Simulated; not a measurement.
Ga: the effect of functional

The system is Ga.

```xyz
2
Lattice="1.4403 -4.0377 0.0000 1.4403 4.0377 0.0000 0.0000 0.0000 3.1487" Properties=species:S:1:pos:R:3 pbc="T T T"
Ga    1.4403    2.9637    2.3615
Ga    1.4403   -2.9637    0.7872
```

This isn't the form of Ga at room conditions, which is orthorhombic.

The cell isn't the ideal one: volume scaled by 0.98.

Alike in all runs:

* Program: an electronic-structure code
* Task: single point
* Potentials or basis: all-electron LAPW, scalar-relativistic
* Cutoff: 262 eV (chosen from the basis error)
* Basis error allowed: 0.001 eV/atom
* k mesh: 10 × 10 × 8
* Occupations: fermi-dirac, width 0.05 eV
* Spin: no spin polarisation

**Question.** One run gave: pressure -1.0 GPa; largest force 0.22 eV/Å. Which functional did it use?
A. r2SCAN
B. LDA
C. PBEsol

**Answer.** C.

```csv
functional,pressure (GPa),largest force (eV/Å)
LDA,-3.1,0.21
PBEsol,-1.0,0.22
r2SCAN,-0.5,0.25
```

Runs at the PBE level aren't shown here.

Wall time of the runs with 2 atoms in the input: LDA single point, 26 s; PBEsol single point, 28 s; r2SCAN single point, 41 s. They ran on one thread of AMD EPYC 7R43 (Zen 3). This isn't a like-for-like benchmark. The hosts were shared, so the times are rough. The program was a development build.
